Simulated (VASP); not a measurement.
Here is a VASP 6.6.1 calculation.

File INCAR:

```
SYSTEM = CsH
PREC = Accurate
ENCUT = 520
EDIFF = 1E-8
ISMEAR = -1
SIGMA = 0.03
LREAL = .False.
LASPH = .True.
NELM = 80
ALGO = Normal
ISIF = 2
LWAVE = .False.
LCHARG = .False.
GGA = PE
LEFG = .True.
NBANDS = 12
```

KPOINTS

```
Automatic mesh
0
Gamma
  8 8 8
  0 0 0
```

Contents of POSCAR:

```
CsH
1.0
    0.0000000000      3.1339556611      3.1339556611
    3.1339556611      0.0000000000      3.1339556611
    3.1339556611      3.1339556611      0.0000000000
Cs H
1 1
Direct
    0.0000000000      0.0000000000      0.0000000000
    0.5000000000      0.5000000000      0.5000000000
```

Potentials or basis: VASP PAW PBE potentials, release 64 (Cs_sv, H).

The run is started by

```bash
$ cat potpaw_PBE.64/Cs_sv/POTCAR potpaw_PBE.64/H/POTCAR > POTCAR
$ mpirun -np 1 vasp_std > vasp.out
```

(1) Predict the band gap on the k mesh.

(2) Predict the pressure.

Answers

(1) 2.25 eV, direct.

(2) 0.9 GPa.

Caveat: spin-orbit coupling is left out, which moves the levels of the heavy elements.

The VASP run behind this (2 atoms in its input) took 19 s of wall time on one MPI rank of AMD EPYC 9R45 (Zen 5). The host was shared, so the time is rough.
